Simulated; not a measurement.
# Al$_{2}$O$_{3}$: energy along a strain

Al$_{2}$O$_{3}$, R3m, a = 2.988 Å, c = 17.154 Å. This isn't the usual stable structure of the compound. The program: LDA, PAW, 420 eV, Γ-centred 12×12×12 mesh on 5 atoms, Gaussian smearing 0.05 eV; no spin polarisation. Cell vectors (Å): 1.494 0.863 5.718; -1.494 0.863 5.718; 0.000 -1.725 5.718. The cell is strained by x per cent times the pattern (0 1 0 0 0 0) in the order xx yy zz yz xz xy (engineering shears), with fractional coordinates held. y is the free energy over the start, V0 = 8.844 Å³/atom.

| x (%) | y (meV/atom) |
| --- | --- |
| -4.00 | ? |
| -3.00 | 13.49 |
| -2.00 | 5.85 |
| 0.00 | 0.00 |
| 1.00 | 1.37 |
| 3.00 | 11.63 |
| 4.00 | 20.17 |

Q: Fit y = c2 x² + c3 x³ to the other rows, get the stiffness along the pattern, and predict the missing energy.

A: Least squares on the rows shown. y = 1.3962 x² − 0.034035 x³. The clamped-ion stiffness p·C·p = 2 × 13.96 eV × 160.2 / 8.844 Å³ = 506 GPa, which is C22 in these axes. At x = -4.00 the fit asked for gives 24.52 meV/atom. The run gave 24.60 meV/atom, so the fit is 0.08 meV/atom too low, a small miss on the scale of the series.

Timing: 7 of the runs behind this (LDA single point; inputs of 5 atoms) took 21 to 86 s of wall time each (median 56 s), on 1 to 2 threads of Intel Xeon at 2.5 GHz (Skylake/Cascade Lake). The hosts were shared, and the program was a development build.
